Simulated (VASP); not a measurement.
## TePd: relaxation of cell and atoms with PBEsol

The system is TePd.

```
Te Pd
1.0
     4.15964    0.00000    0.00000
    -2.07982    3.60235    0.00000
     0.00000    0.00000    5.60776
Te Pd
2 2
Direct
  0.33333 0.66667 0.25000
  0.66667 0.33333 0.75000
  0.00000 0.00000 0.00000
  0.00000 0.00000 0.50000
```

* Program: VASP 6.6.1
* Task: relaxation of cell and atoms
* Functional: PBEsol
* Potentials or basis: VASP PAW PBE potentials, release 64 (Te, Pd)
* Cutoff: 600 eV
* k mesh: 12 × 12 × 7
* Occupations: methfessel-paxton, width 0.1 eV
* Spin: no spin polarisation
* Further INCAR settings: ALGO = Normal; EDIFF = 1e-07; IBRION = 2; EDIFFG = -0.005; NSW = 90; ISIF = 3

* Relaxed volume: 21.01 Å³/atom
* Relaxed cell: a = 4.159 Å, b = 4.159 Å, c = 5.612 Å, α = 90.00°, β = 90.00°, γ = 120.00°
* Space group after relaxing (to 0.05 Å): P6_3/mmc (No. 194)
* Energy gained by relaxing: 0.0 meV/atom
* Ionic steps: 4
* Pressure after relaxing: 0.0 GPa
* Band gap on the k mesh: none (metal or under the smearing width)

Final structure:
```yaml
crystal:
  lattice:
    - [4.15887, 0.00000, 0.00000]
    - [-2.07944, 3.60169, 0.00000]
    - [0.00000, 0.00000, 5.61167]
  atoms:
    - { symbol: Te, position: [0.33333, 0.66667, 0.25000] }
    - { symbol: Te, position: [0.66667, 0.33333, 0.75000] }
    - { symbol: Pd, position: [0.00000, 0.00000, 0.00000] }
    - { symbol: Pd, position: [0.00000, 0.00000, 0.50000] }
```

Levels at points of the mesh, in eV from the Fermi level:
| k point | band 14 | band 15 | band 16 | band 17 | band 18 | band 19 |
| --- | --- | --- | --- | --- | --- | --- |
| (0.00, 0.00, 0.00) | -1.17 | -0.22 | 0.49 | 1.74 | 1.74 | 2.18 |
| (0.50, 0.00, 0.00) | -2.22 | -2.16 | -1.63 | 0.86 | 2.24 | 3.82 |

Wall time 59 s on 4 MPI ranks on Intel(R) Xeon(R) Platinum 8559C (Emerald Rapids), with other jobs on the host, peak memory 0.33 GiB a rank.

Caveat: the PAW data sets were made with another functional, which shifts forces and pressure a little. Spin-orbit coupling is left out, which matters for the levels of Te.
